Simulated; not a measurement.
MoS2:

```xyz
3
Lattice="1.5800 0.9122 6.1500 -1.5800 0.9122 6.1500 0.0000 -1.8244 6.1500" Properties=species:S:1:pos:R:3 pbc="T T T"
Mo    0.0000    0.0000    0.0000
S     0.0000    0.0000    7.6936
S     0.0000    0.0000    4.6125
```

Measurements of this composition are mostly on another form, of space group No. 194.

Base run:

| Item | Value |
| --- | --- |
| Program | unnamed code |
| Functional | PBE |
| Potentials or basis | all-electron LAPW, scalar-relativistic |
| Cutoff | 246 eV |
| Density cutoff | 982 eV |
| Basis error allowed | 0.002 eV/atom |
| k mesh | 10 × 10 × 10 |
| Occupations | fermi-dirac, width 0.05 eV |
| Spin | no spin polarisation |

Its results: band gap on the k mesh 0.96 eV, indirect (least direct gap 1.96 eV); pressure 5.4 GPa; largest force 0.522 eV/Å.

Task: After a change of settings the same cell gave: band gap on the k mesh 1.06 eV, indirect (least direct gap 2.07 eV); pressure 4.2 GPa; largest force 0.363 eV/Å. Which change was it?
A. k mesh from 10 × 10 × 10 to 6 × 6 × 6; occupations from fermi-dirac, width 0.05 eV to fermi-dirac, width 0.03 eV
B. functional from PBE to LDA
C. functional from PBE to r2SCAN
D. functional from PBE to PBEsol

Result: C.

r2SCAN gives the wider gap, since meta-GGAs in the generalised Kohn-Sham scheme recover part of the derivative discontinuity.

Not every run made on this cell is shown here.

Wall time of the runs with 3 atoms in the input: PBE single point, 3.8 s; PBEsol band structure, 52 s; LDA band structure, 58 s; r2SCAN band structure, 60 s; PBE band structure, 65 s. They ran on 2 threads of AMD EPYC 9R45 (Zen 5) or Intel Xeon at 2.7 GHz. The times give a sense of scale, and aren't a controlled comparison. The hosts were shared with other jobs. The program was a development build.
